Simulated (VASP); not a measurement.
# TlCl: single point with PBE+D3(BJ)

TlCl:

```
Tl Cl
1.0
     3.83400    0.00000    0.00000
     0.00000    3.83400    0.00000
     0.00000    0.00000    3.77649
Tl Cl
1 1
Direct
  0.00000 0.00000 0.00000
  0.50000 0.50000 0.50000
```

The cell isn't the ideal one: strain +0.000 along x and y, -0.015 along z, atoms carried along.

```json
{
 "Program": "VASP 6.6.1",
 "Task": "single point",
 "Functional": "PBE",
 "Dispersion": "D3(BJ)",
 "Potentials or basis": "VASP PAW PBE potentials, release 64 (Tl_d, Cl)",
 "Cutoff": "520 eV",
 "k mesh": "8 × 8 × 8",
 "Occupations": "gaussian, width 0.05 eV",
 "Spin": "no spin polarisation"
}
```

- Pressure: 0.4 GPa
- Band gap on the k mesh: 1.97 eV, indirect (least direct gap 1.99 eV)
- Dispersion energy per atom: -0.258 eV

Stress tensor (GPa, compression positive):
```
0.25 0.00 0.00
0.00 0.25 0.00
0.00 0.00 0.67
```

Levels at points of the mesh, in eV from the valence-band top:
| k point | band 8 | band 9 | band 10 | band 11 | band 12 | band 13 |
| --- | --- | --- | --- | --- | --- | --- |
| (0.00, 0.00, 0.00) | -1.64 | -1.64 | -1.54 | 7.73 | 7.81 | 7.81 |
| (0.50, 0.00, 0.00) | -1.19 | -1.11 | 0.00 | 2.07 | 6.44 | 6.72 |
| (0.50, 0.50, 0.00) | -3.12 | -3.12 | -1.08 | 4.95 | 4.95 | 8.49 |
| (0.00, 0.00, 0.50) | -1.18 | -1.18 | -0.02 | 1.97 | 6.53 | 6.53 |
| (0.50, 0.00, 0.50) | -3.10 | -3.09 | -1.14 | 4.78 | 4.95 | 8.39 |
| (0.50, 0.50, 0.50) | -2.13 | -2.09 | -2.09 | 2.40 | 2.51 | 2.51 |

Run time: 87 s on 1 thread of AMD EPYC 7571 (shared host), peak memory 0.18 GiB.

Caveat: spin-orbit coupling is left out, which as a rule narrows the gap of such compounds by several tenths of an eV. A k mesh can miss the band edges.
